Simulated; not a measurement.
Wanted: the native input for a run.

```
Task                : relaxation of cell and atoms
Functional          : revPBE
Potentials or basis : built-in PAW
Cutoff              : 420 eV (not typed: the program's choice for these potentials)
k mesh              : 9 × 9 × 9
Occupations         : fermi-dirac, width 0.05 eV
Spin                : no spin polarisation
```

Crystal: AlIr.

```
Ir Al
1.0
     2.99455    0.00000    0.00000
     0.00000    2.99455    0.00000
     0.00000    0.00000    2.99455
Ir Al
1 1
Direct
  0.50000 0.50000 0.50000
  0.00000 0.00000 0.00000
```

The cell comes from a database or a generator and needn't be the stable form of this composition.

These files were run (other wordings do the same):

input.yaml

```yaml
crystal:
  lattice:
    - [2.99455485, 0.0, 0.0]
    - [0.0, 2.99455485, 0.0]
    - [0.0, 0.0, 2.99455485]
  atoms:
    - { symbol: Ir, position: [0.5, 0.5, 0.5] }
    - { symbol: Al, position: [0.0, 0.0, 0.0] }
hamiltonian:
  xc: revpbe
  pseudopotentials: { kind: paw }
kpoints:
  mp_grid: { grid: [9, 9, 9] }
scf:
  occupations: { method: fermi_dirac, width: 0.05 }
output:
  forces: true
  stress: true
  eigenvalues: true
  write_density: true
  write_potential: true
  elf: true
  volumetric_format: npy
relax:
  f_tol: 0.01
  max_steps: 40
  cell: { stress_tol: 0.05 }
```

Potentials or basis: built-in PAW.

Launch:

```console
$ dft run input.yaml --threads 2 --pin off --max-ram 5632MiB --backend cpu --events-out ev --progress --plain --runs-dir out
```

It gave:

The relaxed volume is 13.86 Å³/atom and the relaxed cell is a = 3.026 Å, b = 3.026 Å, c = 3.026 Å, α = 90.00°, β = 90.00°, γ = 90.00°. The space group after relaxing (to 0.05 Å) is Pm-3m (No. 221) and the energy gained by relaxing is 10.0 meV/atom. The ionic steps are 5, the pressure after relaxing is 0.0 GPa and the band gap on the k mesh is none (metal or under the smearing width).

Caveat: the plane-wave basis is chosen anew once the cell has moved, so the energies of steps on either side of that aren't comparable; the PAW data sets come from PBE, with cores solved anew for the run's functional, which leaves a small shift of forces and pressure.

It took 2.6 s on 2 threads of AMD EPYC 7R13 Processor (Zen 3), with other jobs on the host, peak memory 0.35 GiB.
